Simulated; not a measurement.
## Does this entry for SiP2O7 lie near equilibrium?

The cell is a COD entry, taken as it stands.

Space group P6_3 (No. 173); a = 4.7158, c = 11.9170 Å, γ = 120.00°.

| site | Wyckoff | site symmetry | x | y | z |
| --- | --- | --- | --- | --- | --- |
| Si | 2a | 3.. | 0.0000 | 0.0000 | 0.0000 |
| P3 | 2b | 3.. | 0.6667 | 0.3333 | 0.3940 |
| P5 | 2b | 3.. | 0.6667 | 0.3333 | 0.1330 |
| O7 | 6c | 1 | 0.8590 | 0.1780 | 0.1000 |
| O13 | 2b | 3.. | 0.6667 | 0.3333 | 0.2610 |
| O15 | 6c | 1 | 0.9300 | 0.2610 | 0.4220 |

One atom of each set is listed.

Level of theory: DFT, PBE, plane waves and PAW (field gradients read without the response of the frozen cores, which leaves them typically 4 to 6 % off), scalar-relativistic, 420 eV cutoff, Γ-centred 6×6×2 k-points, Fermi–Dirac smearing 0.02 eV.

Task: Do the atoms and the cell lie near the calculated equilibrium?

Result: No. The largest force is 4.1 eV/Å, on atom 1 (Si: 6 O at 1.70–1.77 Å), and the pressure is 21.1 GPa. Such values can come from a cell under pressure, imprecise or misplaced coordinates, missing atoms or a wrong setting of the space group; the run alone doesn't tell which, and gradients calculated on this entry can't be taken for those of the compound at ambient conditions.

Time and hardware: the run behind this (20 atoms in its input) needed 22 s of wall time on one thread of Intel Xeon Platinum 8488C (Sapphire Rapids), with a peak memory of 0.56 GiB. Launch command: `dft run input.yaml --threads 1 --pin off --max-ram 3072MiB --backend cpu --events-out ev --progress --plain --runs-dir out`. The host was shared with other jobs. The program was a development build.
